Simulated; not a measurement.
# GaPt: properties at the relaxed cell

An exercise on one series of results from a longer session: the logs are not shown, and one member is left open.

Computed with an electronic-structure code (DFT PBE, scalar-relativistic, plane waves, PAW, unless a step's input says otherwise).

1 further run of the same task is left out (set aside as unsound or not needed).

## The starting structure

It takes space group P2_13 (No. 198, cubic). Conventional cell: a = 4.971 Å, b = 4.971 Å, c = 4.971 Å, α = 90.00°, β = 90.00°, γ = 90.00°. Ga (site symmetry 3) has 7 Pt at 2.62 to 2.72 Å as nearest neighbours. Pt (site symmetry 3) has 7 Ga at 2.62 to 2.72 Å as nearest neighbours.

As a file:

```xyz
8
Lattice="4.9713 0.0000 0.0000 0.0000 4.9713 0.0000 0.0000 0.0000 4.9713" Properties=species:S:1:pos:R:3 pbc="T T T"
Ga    0.4613    0.4613    0.4613
Ga    2.0244    4.5100    2.9469
Ga    4.5100    2.9469    2.0244
Ga    2.9469    2.0244    4.5100
Pt    1.9749    1.9749    1.9749
Pt    0.5107    2.9964    4.4606
Pt    2.9964    4.4606    0.5107
Pt    4.4606    0.5107    2.9964
```

It goes back to an entry of the Materials Project.

It is the result of an earlier relaxation at this level (volume 15.36 Å³/atom; gap on the mesh: none (metal)).

Set-up of the first run:

Contents of input.yaml:

```yaml
crystal:
  lattice:
    - [4.971325286, 0.0, 0.0]
    - [0.0, 4.971325286, 0.0]
    - [0.0, 0.0, 4.971325286]
  atoms:
    - { symbol: Ga, position: [0.0927881078, 0.0927881078, 0.0927881078] }
    - { symbol: Ga, position: [0.4072118922, 0.9072118922, 0.5927881078] }
    - { symbol: Ga, position: [0.9072118922, 0.5927881078, 0.4072118922] }
    - { symbol: Ga, position: [0.5927881078, 0.4072118922, 0.9072118922] }
    - { symbol: Pt, position: [0.39726435, 0.39726435, 0.39726435] }
    - { symbol: Pt, position: [0.10273565, 0.60273565, 0.89726435] }
    - { symbol: Pt, position: [0.60273565, 0.89726435, 0.10273565] }
    - { symbol: Pt, position: [0.89726435, 0.10273565, 0.60273565] }
basis:
  ecutwfc: 420
kpoints:
  mp_grid: { grid: [8, 8, 8] }
hamiltonian:
  xc: pbesol
scf:
  occupations: { method: gaussian, width: 0.1 }
output:
  forces: true
  stress: true
  eigenvalues: true
relax:
  adjacent_minimum: "off"
  f_tol: 0.005
  max_steps: 50
  cell: { stress_tol: 0.05 }
```

Launch:

```bash
> dft run input.yaml --threads 2 --pin off --max-ram 5120MiB --backend cpu --events-out ev --progress --plain --runs-dir out
```

Among the steps run: The cell under PBEsol; The cell under PBE+D3(BJ); The cell under LDA; Relaxing with r2SCAN.

One of the session's tables, all rows but one given; the rest of the session is left out.

It belongs to the step «Relaxed cells side by side». 

| functional | a (Å) | b (Å) | c (Å) | volume (Å³/atom) |
| --- | --- | --- | --- | --- |
| PBE | 4.971 | 4.971 | 4.971 | 15.36 |
| PBEsol | 4.902 | 4.902 | 4.902 | 14.73 |
| PBE+D3(BJ) | 4.913 | 4.913 | 4.913 | 14.83 |
| LDA | 4.864 | 4.864 | 4.864 | 14.39 |
| r2SCAN | ? | ? | ? | ? |

**Question.** Estimate the row for r2SCAN.

As computed: a (Å): 4.920; b (Å): 4.920; c (Å): 4.920; volume (Å³/atom): 14.88. In the column «a (Å)» it lies between PBE+D3(BJ) (4.913) and PBE (4.971).

Wall-clock times with 8 atoms in the input, where recorded: PBEsol cell relaxation, 2.1 min; PBE+D3(BJ) cell relaxation, 2.3 min; LDA cell relaxation, 2.4 min; PBE cell relaxation, 2.6 min; r2SCAN cell relaxation, 4.8 min. They ran on 2 threads of Arm Neoverse V2. Each time covers all that its run computed. The hosts were shared, and the program was a development build.
